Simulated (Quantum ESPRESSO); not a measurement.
## CuO (Tenorite) in Quantum ESPRESSO: the effect of target pressure

CuO (Tenorite):

```
Cu O
1.0
     2.34465   -1.71340    0.00000
     2.34465    1.71340    0.00000
    -0.86055    0.00000    5.05944
Cu O
2 2
Cartesian
  0.7420 -0.8457 2.5297
  1.1723 0.8457 0.0000
  1.6421 0.2841 3.8133
  2.0724 -0.2841 1.2836
```

Alike in all runs:

| Item | Value |
| --- | --- |
| Program | Quantum ESPRESSO 7.5 |
| Task | relaxation of cell and atoms |
| Functional | PBEsol |
| Potentials or basis | GBRV 1.5 PBEsol |
| Cutoff | 871 eV |
| Density cutoff | 7007 eV |
| k mesh | 6 × 6 × 3 |
| Occupations | fermi-dirac, width 0.05 eV |
| Spin | no spin polarisation |

Each run relaxes the cell or the atoms first.

**Question.** One run gave: relaxed volume 8.36 Å³/atom. Which target pressure did it use?
A. 2 GPa
B. 30 GPa
C. 0 GPa
D. 10 GPa
E. 5 GPa

**Answer.** B.

| target pressure | relaxed volume (Å³/atom) |
| --- | --- |
| 0 GPa | 10.67 |
| 2 GPa | 10.53 |
| 5 GPa | 10.34 |
| 10 GPa | 9.62 |
| 20 GPa | 8.80 |
| 30 GPa | 8.36 |

Caveats: all runs use coarse meshes; the run has no spin polarisation; the volume moved by over 15 % at a fixed basis, so the end points are rough (some runs).

Run times: 6 timed runs behind this (PBEsol cell relaxation; inputs of 4 atoms) took 8.7 to 14 min of wall time each (median 12 min), on 2 MPI ranks of Intel Xeon at 2.7 GHz. Launch command: `OMP_NUM_THREADS=1 mpirun -n 2 pw.x -nk 2 -in pw.in > pw.out`. The hosts were shared with other jobs.
